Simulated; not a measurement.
## 5 guesses for Zr3Si and where they end

These are results of an electronic-structure code, DFT PBE, scalar-relativistic, plane waves, PAW, not measurements. Settings: cutoff 420 eV, Γ-centred meshes spaced at most about 0.3 Å⁻¹, and about 0.25 Å⁻¹ or finer for metals (2π included), Gaussian smearing. Collinear spin in cells that started with moments and kept them past the coarse steps, no spin elsewhere.

Each guess was relaxed in cell and atoms at zero pressure, within the symmetry of its start. All energies are static (0 K, no zero-point motion). Coordination counts Zr atoms around Si (those within 1.25 times the shortest such distance or 1.15 times the sum of covalent radii, 1.27 where that leaves under three; a plus sign parts nearer from farther groups).

```
guess                 made from  start group  V start (Å³/atom)                 end group  V end (Å³/atom)  coordination at the end  gap on mesh (eV)  largest moment (μB)  E over the lowest end (meV/atom)
    1               random cell         R-3m               16.4      Pm-3m (Cu3Au (L1_2))             20.0                    Si 12                 0                    -                                 0
    2  a Materials Project cell     P6_3/mmc               20.1  P6_3/mmc (Ni3Sn (D0_19))             20.0                    Si 12                 0                    -                                 4
    3               random cell        Im-3m               16.7                         ?                ?                        ?                 ?                    ?                                 ?
    4               random cell         P6mm               17.4                      P6mm             24.9                   Si 2+6                 0                    -                               593
    5               random cell        Fm-3m               16.8       Fm-3m (BiF3 (D0_3))             19.9                   Si 8+6                 0                  0.3                               193
```

Guess 3 as it starts:

```yaml
crystal:
  lattice:
    - [-2.55620, 2.55620, 2.55620]
    - [2.55620, -2.55620, 2.55620]
    - [2.55620, 2.55620, -2.55620]
  atoms:
    - { symbol: Zr, position: [0.00000, 0.50000, 0.50000] }
    - { symbol: Zr, position: [0.50000, 0.00000, 0.50000] }
    - { symbol: Zr, position: [0.50000, 0.50000, 0.00000] }
    - { symbol: Si, position: [0.00000, 0.00000, 0.00000] }
```

Question: Fill in the missing row: what does this guess relax into, and where does it rank?

Answer: It ends in space group Im-3m (No. 229), with a = 5.647 Å, 22.5 Å³/atom and no gap, without spin. It lies 0.82 eV/atom over the lowest end, above guess 4 and so the highest of the set. Counting Zr atoms around Si, this end has Si 6 and the lowest (guess 1) has Si 12.

```yaml
crystal:
  lattice:
    - [-2.82333, 2.82333, 2.82333]
    - [2.82333, -2.82333, 2.82333]
    - [2.82333, 2.82333, -2.82333]
  atoms:
    - { symbol: Zr, position: [0.00000, 0.50000, 0.50000] }
    - { symbol: Zr, position: [0.50000, 0.00000, 0.50000] }
    - { symbol: Zr, position: [0.50000, 0.50000, 0.00000] }
    - { symbol: Si, position: [0.00000, 0.00000, 0.00000] }
```

The zero of energy is the elements' standard structures at the same level; no fitted shifts are applied.

Question: Is the lowest end bound against the elements?

Answer: Yes: its formation energy is −0.37 eV/atom. Whether it is stable depends on the other phases of the system, which aren't compared here.

For metals, differences of a few meV/atom aren't resolved. Another magnetic order may lie lower. Cells relaxed within their symmetry can be saddle points. Some types were kept out of the candidates beforehand, so the set may lack a known form.

The two lowest ends are both ordered close packings in which Si touches only Zr. They differ essentially in stacking, which leaves the nearest-neighbour shell almost unchanged, so their near-degeneracy is expected and neither can be called the ground state. Metallic Zr d–d bonding and Zr d–Si p hybridisation both probably favour this dense arrangement. Density alone does not set the order, however: the D0_3 end is just as compact yet clearly higher, and guess 4 is more open than guess 3 but lies below it.

In guess 3 the atoms occupy a simple cubic lattice with every site fixed by symmetry. Only the cell edge could relax, so the expansion probably relieves compressed contacts without mending the poor packing.

Experimentally, Zr3Si is known in the tetragonal Ti3P type, whose larger cell and lower-symmetry Si environments none of these ends reproduces. The mismatch most likely reflects the limited set of starting cells rather than a failure of the functional. The negative formation energy therefore supports Zr–Si attraction, not a close-packed ground state.

Time and hardware: 5 of the runs behind this (PBE cell relaxation; inputs of 4 to 8 atoms) needed 68 s to 3.4 min of wall time each (median 2.8 min), on one thread of Intel Xeon at 2.5 GHz (Skylake/Cascade Lake). Launch command: `dft run input.yaml --threads 1 --pin off --max-ram 2560MiB --backend cpu --events-out ev --progress --plain --runs-dir out`. The hosts were shared, so the times are rough. The program was a development build.
